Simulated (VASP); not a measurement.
Here is a VASP 6.6.1 calculation.

The input INCAR:

```
SYSTEM = RbCl
PREC = Accurate
ENCUT = 520
EDIFF = 1E-6
ISMEAR = 0
SIGMA = 0.02
LREAL = .False.
LASPH = .True.
NELM = 60
ALGO = Normal
ISIF = 2
LWAVE = .False.
LCHARG = .False.
GGA = PE
NBANDS = 15
```

KPOINTS

```
regular mesh
0
Gamma
  6 6 6
  0 0 0
```

POSCAR

```
RbCl
1.0
    4.1184337416      0.0000000000      0.0000000000
    0.0000000000      4.1184337416      0.0000000000
    0.0000000000      0.0000000000      3.9265067323
Rb Cl
1 1
Direct
    0.0000000000      0.0000000000      0.0000000000
    0.5000000000      0.5000000000      0.5000000000
```

Potentials or basis: VASP PAW PBE potentials, release 64 (Rb_sv, Cl).

Command:

```console
$ cat potpaw_PBE.64/Rb_sv/POTCAR potpaw_PBE.64/Cl/POTCAR > POTCAR
$ mpirun -np 1 vasp_std > vasp.out
```

(1) Predict the pressure.

(2) Estimate the band gap on the k mesh.

## Answers

(1) -0.6 GPa.

(2) 4.46 eV, indirect (least direct gap 4.54 eV).

Cost: the PBE single point behind this (2 atoms in its input) took 19 s of wall time on one MPI rank of Intel Xeon 6975P-C (Granite Rapids). The host was shared with other jobs, which can slow a run.
